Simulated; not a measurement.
## Compressing SrAg5

Method: DFT PBEsol, scalar-relativistic, plane waves, PAW. Run with 420 eV cutoff, 6×6×8 k-mesh, Gaussian smearing of 0.10 eV, no spin polarisation.

Starting point, cell and atoms relaxed:

```yaml
crystal:
  lattice:
    - [5.60125, 0.00000, 0.00000]
    - [-2.80063, 4.85083, 0.00000]
    - [0.00000, 0.00000, 4.59810]
  atoms:
    - { symbol: Sr, position: [0.00000, 0.00000, 0.00000] }
    - { symbol: Ag, position: [0.33333, 0.66667, 0.00000] }
    - { symbol: Ag, position: [0.66667, 0.33333, 0.00000] }
    - { symbol: Ag, position: [0.50000, 0.00000, 0.50000] }
    - { symbol: Ag, position: [0.50000, 0.50000, 0.50000] }
    - { symbol: Ag, position: [0.00000, 0.50000, 0.50000] }
```

Cell and atoms are relaxed at each pressure within the symmetry of the start, at zero temperature, so transitions that lower the symmetry aren't seen. The k-mesh given is that at zero pressure and may differ at others. a, b and c are the lengths of the cell vectors above.

```
P (GPa) V (Å³/atom) V/V0  a (Å) b (Å) c (Å)
     -1        21.10  1.014  5.629  5.629  4.614
      0        20.82  1.000  5.601  5.601  4.598
      1        20.56  0.987  5.574  5.574  4.584
      4        19.88  0.955  5.503  5.503  4.548
     12        18.56  0.891  5.364  5.364  4.470
     25        17.16  0.824  5.218  5.218  4.366
     50        15.48  0.744  5.028  5.028  4.243
     90        13.91  0.668  4.837  4.837  4.118
```

(1) What bulk modulus and pressure derivative fit these points?

(2) Which cell vector or vectors give way most up to 90 GPa?

Answers

(1) A third-order Birch–Murnaghan fit gives B0 = 78 GPa and B0' = 5.2.

(2) a and b: the changes are a -13.6 %, b -13.6 %, c -10.4 %.

Time and hardware: 8 of the runs behind this (inputs of 6 atoms) took 53 s to 3.5 min of wall time each (median 79 s), on one thread of Arm Neoverse V1 or Arm Neoverse V2. Of these: PBEsol cell relaxation, 94 s. Launch command: `dft run input.yaml --threads 1 --pin off --max-ram 2560MiB --backend cpu --events-out ev --progress --plain --runs-dir out`. The hosts were shared, and the program was a development build.
